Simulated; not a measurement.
# SmC2 (I4/mmm): further runs

The runs below take SmC2 through band structure, with PBEsol.

Program: an electronic-structure code. These are calculated values, not measurements. Logs are shortened: lines on timing, memory, paths and dates and some standing lists are left out, and cuts for length are marked.

## 1. Starting point

It takes space group I4/mmm (No. 139, tetragonal). Conventional cell: a = 3.773 Å, b = 3.773 Å, c = 6.361 Å, α = 90.00°, β = 90.00°, γ = 90.00°. Sm (site symmetry 4/mmm) is surrounded by 10 C at 2.53 to 2.75 Å. C (site symmetry 4mm) is surrounded by 1 C at 1.29 Å.

The cell comes from a database or a generator and needn't be the stable form of this composition.

## 2. Band structure, PBEsol, collinear spin, ferromagnetic start

input.yaml

```yaml
crystal:
  lattice:
    - [-1.8865757328, 1.8865757328, 3.180447582]
    - [1.8865757328, -1.8865757328, 3.180447582]
    - [1.8865757328, 1.8865757328, -3.180447582]
  atoms:
    - { symbol: Sm, position: [0.0, 0.0, 0.0], spin: 5.0 }
    - { symbol: C, position: [0.39847388, 0.39847388, 0.0] }
    - { symbol: C, position: [0.60152612, 0.60152612, 0.0] }
hamiltonian:
  xc: pbesol
  pseudopotentials: { kind: paw }
magnetization:
  spin_polarized: true
kpoints:
  mp_grid: { grid: [10, 10, 10] }
  band_path:
    path:
      - [[0.0, 0.0, 0.0], [0.5, -0.5, 0.0], [0.5, -0.5, 0.1759308526], [0.3379654263, -0.3379654263, 0.3379654263], [0.0, 0.0, 0.0], [0.5, 0.5, -0.5], [0.6620345737, 0.3379654263, -0.3379654263], [0.5, 0.0, 0.0], [0.75, -0.25, -0.25], [0.8240691474, 0.1759308526, -0.5], [0.5, 0.5, -0.5]]
      - [[0.5, -0.5, 0.0], [0.75, -0.25, -0.25]]
    npoints: 14
scf:
  occupations: { method: fermi_dirac, width: 0.05 }
  n_extra_bands: 7
output:
  forces: true
  stress: true
  eigenvalues: true
  fatbands: true
  write_density: true
  write_potential: true
  elf: true
  volumetric_format: npy
```

Potentials or basis: built-in PAW.

Started as:

```console
$ dft run input.yaml --threads 2 --pin off --max-ram 5632MiB --backend cpu --events-out ev --progress --plain --runs-dir out
```

Output:

```text
Warning: where this run starts from atoms, the 4f shell of Sm (site 0, from 0) starts with a moment of 5.22 μB, by Hund's first rule and in the place of the 5.00 μB that the deck gives it, the electrons of either spin spread evenly over its orbitals. The first iterations hold it so, then one of them chooses the order of the orbitals in the run's own bands; that SCF has its whole band count from the start. To start from spheres of the given moment, with no order chosen, type scf.initial_density.shell_occupations: []
Warning: RAYON_NUM_THREADS=2 ignored (pool sized by the plan → 2); use --threads N
Sm: projections on atomic orbitals take those of the free atom [Kr 4d10] 4f6 5s2 5p6 5d0 6s2, of charge +0.00 (hamiltonian.pseudopotentials.projection_atoms); the dataset's partial waves leave at most 1.0e-3 of an orbital's norm unspanned inside its sphere
scf.n_extra_bands = 7 over 12 filled bands (N_el = 24.0): the run solves 19 bands
Engine: dft, x86_64-unknown-linux-gnu
Pseudopotentials: kind: paw
Pseudopotential: Sm, paw, valence charge 16, recommended cutoff 420 eV (normal), Sm.paw
Pseudopotential: C, paw, valence charge 4, recommended cutoff 420 eV (normal), C.paw
Functional definition: PBEsol
  exchange = pbesol_x
  correlation = pbesol_c
Crystal: 3 atoms, lattice volume = 45.279 Å³
Basis set: ecut = 420 eV, 879 PW (Γ), exchange–correlation on 60×60×60 points (8 copies of the dense FFT grid, shifted against one another)
Bands: 19, of which v1, the nominal top of the filled ones, is band 12 counted from 1 (11 counted from 0)
Symmetry: 16 space group operations
Space group: I4/mmm (ITA 139), of the structure as read, at distance tolerance 3.6e-5 Å
Magnetic group: BNS 139.531 (UNI 1191), of the structure as read, at distance tolerance 3.6e-5 Å
k-points: 102 of 1000
Non-local potential: Sm, projectors of the file, l = 0: 3, l = 1: 2, l = 2: 2, l = 3: 3
Non-local potential: C, projectors of the file, l = 0: 2, l = 1: 2, l = 2: 1
PAW form: soft (Blöchl's): semilocal exchange-correlation on the pseudo side does not see the compensation charge
PAW frozen core: Sm, regenerated for the run's functional, and the local potential with it (the file was generated under x = pbe(κ = 0.804, μ = 0.2195149727645171), c = pbe(β = 0.06672455060314922))
PAW frozen core: C, regenerated for the run's functional, and the local potential with it (the file was generated under x = pbe(κ = 0.804, μ = 0.2195149727645171), c = pbe(β = 0.06672455060314922))
PAW one-centre angular grid: Sm, 590 points (default); XC on 64 Gauss nodes
PAW one-centre angular grid: C, 110 points (default); XC on 64 Gauss nodes
Initial density: superposition of atomic densities (chi_scale 0.1, normalization cell, long waves kept (reshape's long-wave potential 0.00 eV rms))
Initial wavefunctions: pseudopotential atomic-orbital guess
Functional: x = pbesol(κ = 0.804, μ = 0.12345679012345678), c = pbesol(β = 0.046)
SCF iter   1: F=—  HF=-8639.925741 eV  |F-HF|=—  |Δ(HF+E_count)|=         —  Δρ=4.17e-2 (↑4.17e-2 ↓3.74e-2)  dr2=2.20e0  dr2_m=6.12e-2  M=5.482 μB ∫|m|=5.501 μB  β_m=0.30  ethr=3.10e-3  ⟨swp⟩=5.4  Hψ=16599  notcnv=0
preconditioner: auto → Kerker (q_TF=auto, 2.454 Å⁻¹)  [metal: Δε(μ)=0.001 eV  Ē_g=10.599 eV  σ=0.050 eV  W_gap=0.00  n_scr=14 (ndim 8)  ℏωp=25.9 eV  f_vac=0.000  D(μ)=5.87/eV (n_scr^D=88)]
spin=Collinear: Kerker preconditioning applied to the charge; magnetization (m = ρ↑ − ρ↓) channel mixes plain (no charge-response kernel on spin).
SCF iter   2: F=—  HF=-8639.235305 eV  |F-HF|=—  |Δ(HF+E_count)|=   6.90e-1  Δρ=2.93e-2 (↑2.93e-2 ↓2.72e-2)  dr2=1.14e0  dr2_m=2.63e-2  M=5.499 μB ∫|m|=5.528 μB  β_m=0.62  ethr=3.10e-3  ⟨swp⟩=2.5  Hψ=7885  notcnv=0  defer=186
SCF iter   3: F=—  HF=-8638.513032 eV  |F-HF|=—  |Δ(HF+E_count)|=   7.22e-1  Δρ=9.07e-3 (↑9.07e-3 ↓4.75e-3)  dr2=9.71e-2  dr2_m=5.13e-3  M=5.574 μB ∫|m|=5.639 μB  β_m=0.65  ethr=3.10e-3  ⟨swp⟩=2.4  Hψ=7156  notcnv=0  defer=186
SCF iter   4: F=—  HF=-8638.332671 eV  |F-HF|=—  |Δ(HF+E_count)|=   1.80e-1  Δρ=3.61e-3 (↑3.61e-3 ↓2.56e-3)  dr2=2.46e-2  dr2_m=3.94e-4  M=5.593 μB ∫|m|=5.665 μB  β_m=0.83  ethr=4.05e-4  ⟨swp⟩=3.2  Hψ=8886  notcnv=0  defer=172
SCF iter   5: F=—  HF=-8638.282464 eV  |F-HF|=—  |Δ(HF+E_count)|=   5.02e-2  Δρ=1.31e-3 (↑1.31e-3 ↓8.81e-4)  dr2=2.29e-3  dr2_m=1.00e-4  M=5.618 μB ∫|m|=5.699 μB  β_m=0.91  ethr=1.02e-4  ⟨swp⟩=2.3  Hψ=7642  notcnv=0  defer=172
SCF iter   6: F=—  HF=-8638.281287 eV  |F-HF|=—  |Δ(HF+E_count)|=         —  Δρ=7.41e-3 (↑7.41e-3 ↓3.33e-4)  dr2=3.79e-3  dr2_m=5.71e-3  M=5.607 μB ∫|m|=5.693 μB  β_m=0.91  ethr=9.53e-6  ⟨swp⟩=2.0  Hψ=8364  notcnv=0  defer=172
Mixer restart at iter 6: flushing history
iteration 6: the lowest order of the open f orbitals that was found in this iteration's bands is taken; no other order was found there
SCF iter   7: F=—  HF=-8638.298115 eV  |F-HF|=—  |Δ(HF+E_count)|=         —  Δρ=1.05e-3 (↑1.05e-3 ↓2.55e-4)  dr2=1.90e-4  dr2_m=1.07e-4  M=5.600 μB ∫|m|=5.685 μB  β_m=0.91  ethr=9.53e-6  ⟨swp⟩=2.0  Hψ=7473  notcnv=0  defer=174
Mixer restart at iter 7: flushing history
SCF iter   8: F=—  HF=-8638.298676 eV  |F-HF|=—  |Δ(HF+E_count)|=         —  Δρ=5.07e-4 (↑5.07e-4 ↓1.09e-4)  dr2=3.79e-5  dr2_m=2.64e-5  M=5.599 μB ∫|m|=5.683 μB  β_m=0.91  ethr=7.90e-7  ⟨swp⟩=2.1  Hψ=6689  notcnv=0  defer=173
Mixer restart at iter 8: flushing history
SCF iter   9: F=—  HF=-8638.298764 eV  |F-HF|=—  |Δ(HF+E_count)|=   8.76e-5  Δρ=2.64e-4 (↑2.64e-4 ↓5.06e-5)  dr2=8.08e-6  dr2_m=7.59e-6  M=5.598 μB ∫|m|=5.683 μB  β_m=0.96  ethr=1.58e-7  ⟨swp⟩=2.1  Hψ=6324  notcnv=0  defer=173
SCF iter  10: F=—  HF=-8638.298809 eV  |F-HF|=—  |Δ(HF+E_count)|=   4.49e-5  Δρ=1.88e-4 (↑1.88e-4 ↓1.96e-5)  dr2=1.21e-5  dr2_m=3.85e-6  M=5.597 μB ∫|m|=5.682 μB  β_m=0.78  ethr=3.37e-8  ⟨swp⟩=2.0  Hψ=7291  notcnv=0  defer=173
SCF iter  11: F=—  HF=-8638.298800 eV  |F-HF|=—  |Δ(HF+E_count)|=   8.41e-6  Δρ=5.41e-5 (↑5.41e-5 ↓8.59e-6)  dr2=9.02e-7  dr2_m=2.88e-7  M=5.598 μB ∫|m|=5.682 μB  β_m=0.89  ethr=3.37e-8  ⟨swp⟩=2.0  Hψ=6466  notcnv=0  defer=173
SCF iter  12: F=—  HF=-8638.298801 eV  |F-HF|=—  |Δ(HF+E_count)|=   4.56e-7  Δρ=9.07e-6 (↑9.07e-6 ↓2.14e-6)  dr2=1.47e-8  dr2_m=8.36e-9  M=5.598 μB ∫|m|=5.682 μB  β_m=0.94  ethr=3.76e-9  ⟨swp⟩=2.0  Hψ=6326  notcnv=0  defer=173
SCF iter  13: F=—  HF=-8638.298801 eV  |F-HF|=—  |Δ(HF+E_count)|=   3.97e-8  Δρ=4.28e-6 (↑4.28e-6 ↓7.67e-7)  dr2=7.12e-9  dr2_m=1.80e-9  M=5.598 μB ∫|m|=5.682 μB  β_m=0.97  ethr=6.14e-11  ⟨swp⟩=2.3  Hψ=6528  notcnv=0  defer=173
SCF iter  14: F=-8638.298801 eV  HF=-8638.298801 eV  |F-HF|=2.63e-8  |Δ(HF+E_count)|=   1.09e-8  Δρ=6.88e-6 (↑6.88e-6 ↓6.74e-7)  dr2=2.42e-8  dr2_m=4.77e-9  M=5.598 μB ∫|m|=5.682 μB  ethr=2.96e-11  ⟨swp⟩=8.3  Hψ=23357  notcnv=0
SCF 1 converged in 14 iterations: F = -8638.298801 eV  dr2 = 2.42e-8
NSCF: frozen V_eff on 156 k-points
SCF converged after 14 iterations
Magnetization: 5.5975 μB (14.7988 up, 9.2012 down)
Absolute magnetization: 5.6818 μB (∫|ρ↑−ρ↓|, with the PAW one-centre terms)
Spin contamination: 0.0416 ħ² per cell (⟨S²⟩ above its minimum at these occupations)
Per-site moments (μB) at R_I (Å): [(5.292361842952978, 1.0455433627123305), (-0.011762780991705126, 0.5327825297253391), (-0.01176278099170525, 0.5327825297253391)]
Free energy (F): -8638.298801 eV
Harris-Foulkes:  -8638.298801 eV  (|F-HF|=2.63e-8)
Internal energy: -8638.220273 eV  (E = F + TS)
E sigma→0 (E₀):  -8638.259537 eV
Entropy (-TS):   -0.078528 eV (-26.176 meV/atom)
Fermi energy:    11.007745 eV
--- Per-component energies (eV) ---
  E_band       = 16.424073
  E_kinetic    = 513.918544
  E_local      = -1622.595893  (includes V_loc(G=0)·N_el)
  E_nonlocal   = 447.733254
  E_hartree    = 606.251498
  E_xc         = -272.074967
  E_vxc        = -312.687006  (∫ρ·V_xc dr)
  E_paw        = -6311.623858  (= ΣΔE_a)
  E_vpaw       = -222.454736  (= ΣTr[D̂ρ^β])
  E_aug_tail   = 0.000013  (compensation charges beyond the density's cutoff)
  E_ewald      = -2000.382823
  E_core_change = 0.553959  (= ΣΔE_core)
  E_smearing   = -0.078528  (= −TS)
  E_closure    = 0.000000  (closes the sum)
  Σ components = -8638.298801   (vs F -8638.298801, Δ=0.00e0)
--- Forces (eV/Å), atoms counted from 1 ---
  atom   1  Sm    -0.00000000     0.00000000    -0.00000000
  atom   2  C      0.00000000     0.00000000     0.47745821
  atom   3  C      0.00000000     0.00000000    -0.47745821
  max |Σ_I F_I| component: 1.94e-16 eV/Å
--- Stress (GPa, compression-positive) ---
        0.253430       0.000000       0.000000
        0.000000       0.253430       0.000000
        0.000000       0.000000      -1.907989
  P = ⅓ Tr σ = -0.4670 GPa (-4.670 kbar)
--- Band table (eV; the first three rows and the last of 204) ---
  k-point 0 ↑: bands = ["-28.5270", "-7.9104", "-7.9104", "-7.8735", "-3.6212", "6.1680", "6.5867", "8.1363", "8.1363", "10.7507", "10.7507", "10.7882", "10.8486", "11.3211", "11.3211", "11.3260", "11.3260", "11.3355", "12.2295"]
  k-point 1 ↑: bands = ["-28.5212", "-8.0170", "-7.9436", "-7.8861", "-3.4373", "6.1669", "6.4718", "7.7119", "8.0753", "10.6337", "10.7328", "10.7349", "10.7670", "11.1499", "11.1604", "11.1725", "11.1953", "12.0971", "12.8651"]
  k-point 2 ↑: bands = ["-28.5059", "-8.2234", "-8.0296", "-7.9196", "-3.1226", "6.0619", "6.2711", "7.3279", "7.9867", "10.1301", "10.6956", "10.7151", "10.7273", "10.9836", "11.0543", "11.0781", "11.1420", "13.5143", "14.2254"]
  k-point 101 ↓: bands = ["-26.0513", "-6.6717", "-6.1811", "-6.1811", "-3.3755", "5.5504", "8.0236", "8.0236", "8.9735", "11.5298", "14.1411", "14.4571", "14.5373", "14.5373", "14.6041", "14.9415", "14.9415", "15.9115", "15.9115"]
```

It took 10 s on 2 threads of Intel Xeon 6975P-C (Granite Rapids), shared host; peak memory 0.47 GiB.

Results:

- Free energy: -8638.2988 eV
- Pressure: -0.5 GPa
- Band gap on the k mesh: none (metal or under the smearing width)
- Net moment: 5.60 μB per cell
- Absolute moment: 5.68 μB per cell
- Site moments: Sm +5.29; C -0.01 μB

Stress tensor (GPa, compression positive):
```
 0.25  0.00  0.00
 0.00  0.25  0.00
 0.00  0.00 -1.91
```

Levels at the corners of the path, in eV from the Fermi level:
Spin up:
| point | band 13 | band 14 | band 15 | band 16 | band 17 | band 18 |
| --- | --- | --- | --- | --- | --- | --- |
| Γ | -0.16 | 0.31 | 0.31 | 0.32 | 0.32 | 0.33 |
| X | -0.17 | -0.15 | -0.03 | -0.01 | 0.14 | 3.35 |
| Y | -0.19 | -0.14 | -0.12 | -0.03 | 0.72 | 3.70 |
| S | -0.22 | -0.20 | -0.04 | -0.03 | 2.71 | 3.51 |
| Γ | -0.16 | 0.31 | 0.31 | 0.32 | 0.32 | 0.33 |
| Z | -0.12 | -0.12 | -0.07 | 0.17 | 0.17 | 4.72 |
| S1 | -0.22 | -0.20 | -0.04 | -0.03 | 2.71 | 3.51 |
| N | -0.23 | -0.09 | -0.09 | 0.07 | 3.15 | 4.03 |
| P | -0.19 | -0.10 | -0.01 | 0.19 | 0.85 | 0.85 |
| Y1 | -0.19 | -0.14 | -0.12 | -0.03 | 0.72 | 3.70 |
| Z | -0.12 | -0.12 | -0.07 | 0.17 | 0.17 | 4.72 |
| X | -0.17 | -0.15 | -0.03 | -0.01 | 0.14 | 3.35 |
| P | -0.19 | -0.10 | -0.01 | 0.19 | 0.85 | 0.85 |
Spin down:
```tsv
point	band 6	band 7	band 8	band 9	band 10	band 11	band 12	band 13
Γ	-4.67	-4.32	-2.64	-2.64	0.68	0.68	1.95	3.08
X	-4.68	-3.46	-3.06	-2.70	-1.62	3.33	3.37	3.54
Y	-5.16	-3.93	-3.46	-2.66	0.08	3.29	3.33	3.43
S	-5.42	-4.46	-3.76	-2.51	2.47	2.65	2.99	3.47
Γ	-4.67	-4.32	-2.64	-2.64	0.68	0.68	1.95	3.08
Z	-5.46	-2.98	-2.98	-2.03	0.52	3.13	3.45	3.53
S1	-5.42	-4.46	-3.76	-2.51	2.47	2.65	2.99	3.47
N	-6.42	-4.52	-4.04	-1.99	1.88	2.58	3.38	3.53
P	-5.67	-3.33	-3.33	-1.78	0.63	0.63	3.41	3.55
Y1	-5.16	-3.93	-3.46	-2.66	0.08	3.29	3.33	3.43
Z	-5.46	-2.98	-2.98	-2.03	0.52	3.13	3.45	3.53
X	-4.68	-3.46	-3.06	-2.70	-1.62	3.33	3.37	3.54
P	-5.67	-3.33	-3.33	-1.78	0.63	0.63	3.41	3.55
```

Caveat: the magnetic or orbital state may not be the lowest; spin-orbit coupling is left out, which moves the levels of the heavy elements; without U or exact exchange the f levels are misplaced, which can close gaps and shift moments and volumes; the PAW data sets come from PBE, with cores solved anew for the run's functional, which leaves a small shift of forces and pressure. The state reached can hang on the start; a lower one may exist.

[end of part 1 of 2]
